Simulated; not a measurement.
**From the elastic tensor of AlPt₃ to moduli and sound speeds**

Computed with DFT PBEsol, scalar-relativistic, plane waves, PAW. Plane waves to 420 eV; Γ-centred k mesh 12×12×12; Fermi-Dirac smearing of 0.15 eV. No spin polarisation.

It takes space group Pm-3m (No. 221, cubic). The conventional cell has a = 3.876 Å, b = 3.876 Å, c = 3.876 Å, α = 90.00°, β = 90.00°, γ = 90.00°. Al (site symmetry m-3m) has 12 Pt at 2.74 Å as nearest neighbours. Pt (site symmetry 4/mmm) is surrounded by 4 Al at 2.74 Å and 8 Pt at 2.74 Å.

In a metal, frequencies and elastic constants depend on the k mesh and the smearing, soft modes and shear constants most. Spin–orbit coupling is left out, which can shift energies with elements as heavy as these.

Relaxed-ion constants (GPa, on the Cartesian axes of the calculation):
```
357.9 197.6 197.6   0.0   0.0   0.0
197.6 357.9 197.6   0.0   0.0   0.0
197.6 197.6 357.9   0.0   0.0   0.0
  0.0   0.0   0.0 129.6   0.0   0.0
  0.0   0.0   0.0   0.0 129.6   0.0
  0.0   0.0   0.0   0.0   0.0 129.6
```

Density 17.461 g/cm³; 4 atoms in 58.22 Å³.

The values that follow are for a polycrystal of randomly turned grains, by Hill's mean where one number stands.

With S = C⁻¹: B_V = (C11+C22+C33+2(C12+C13+C23))/9, G_V = (C11+C22+C33−C12−C13−C23+3(C44+C55+C66))/15, 1/B_R = S11+S22+S33+2(S12+S13+S23), 15/G_R = 4(S11+S22+S33−S12−S13−S23)+3(S44+S55+S66); Hill is their mean. Then v_l = √((B+4G/3)/ρ), v_t = √(G/ρ), v_m = [(2/v_t³+1/v_l³)/3]^(−1/3) and Θ = (ħ/k_B)·v_m·(6π²n/V)^(1/3) for n atoms in the volume V; E = 9BG/(3B+G), ν = (3B−2G)/(2(3B+G)) and A^U = 5G_V/G_R + B_V/B_R − 6.

```json
{
  "Bulk modulus, Voigt / Reuss / Hill": "251.0 / 251.0 / 251.0 GPa",
  "Shear modulus, Voigt / Reuss / Hill": "109.8 / 103.9 / 106.9 GPa",
  "Young's modulus": "281 GPa",
  "Poisson ratio": "0.314",
  "Pugh ratio B/G": "2.35 (over 1.75, the rule of thumb for ductile)",
  "Universal anisotropy index": "0.28",
  "Longitudinal and transverse sound speeds": "4747 and 2474 m/s",
  "Debye temperature from the mean sound speed": "338 K"
}
```

Whether AlPt3 exists in this form wasn't checked.

Time and hardware: the PBEsol elastic-constant run behind this (4 atoms in its input) took 4 min of wall time on one thread (processor not recorded). The program was a development build.
